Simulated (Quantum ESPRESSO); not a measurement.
**PtS under changes of volume**

One of the cells (18.672 Å³/atom); the others are scaled copies at fixed shape and fractional positions:

```
CELL_PARAMETERS angstrom
3.49446 0.00000 0.00000
0.00000 3.49446 0.00000
0.00000 0.00000 6.11629
ATOMIC_POSITIONS crystal
Pt 0.00000 0.50000 0.00000
Pt 0.50000 0.00000 0.50000
S 0.00000 0.00000 0.25000
S 0.00000 0.00000 0.75000
```

The cell comes from a database or a generator and needn't be the stable form of this composition.

```yaml
Program: Quantum ESPRESSO 7.5
Functional: PBEsol
Potentials_or_basis: GBRV 1.5 PBEsol
Cutoff: 612 eV
Density_cutoff: 4898 eV
k_mesh: 8 × 8 × 5
Occupations: fermi-dirac, width 0.05 eV
Spin: no spin polarisation
```

| volume (Å³/atom) | energy over the lowest point (meV/atom) | pressure (GPa) | gap on the mesh (eV) |
| --- | --- | --- | --- |
| 17.552 | ? | ? | ? |
| 17.925 | 3.69 | 3.1 | 0.61 |
| 18.298 | 0.00 | -0.4 | 0.51 |
| 18.672 | 3.90 | -3.4 | 0.41 |
| 19.045 | 14.56 | -6.1 | 0.33 |
| 19.419 | 31.14 | -8.5 | 0.24 |
| 19.792 | 52.96 | -10.6 | 0.17 |

Task: What does the run at 17.552 Å³/atom give?

Result: Energy over the lowest point 16.01 meV/atom; pressure 7.0 GPa; gap on the mesh 0.71 eV.

Worked out: A Birch-Murnaghan fit of order 3 (a polynomial in V^(-2/3)) to the other rows has its minimum at 18.29 Å³/atom with B0 = V·E''(V) = 160 GPa and B' = 5.1 at fixed shape and positions, which overstates the stiffness. It gives 15.98 meV/atom at 17.552 Å³/atom, against the run's 16.01, and -dE/dV = 7.3 GPa, against 7.0. A straight line through the other rows of the gap, of slope -4.46 eV per unit of ln V (its deformation potential), extrapolates to 0.70 eV, against the run's 0.71.

Energies are extrapolated to zero smearing.

Caveats: spin-orbit coupling is left out, which moves the levels of the heavy elements; an odd mesh through Γ misses points on the zone boundary, where band edges often lie.

Time and hardware: 7 timed runs behind this (PBEsol single point; inputs of 4 atoms) took 21 to 23 s of wall time each (median 21 s), on 2 MPI ranks of Intel Xeon 6975P-C (Granite Rapids). Launch command: `OMP_NUM_THREADS=1 mpirun -n 2 pw.x -nk 2 -in pw.in > pw.out`. The hosts were shared with other jobs, which can slow a run.
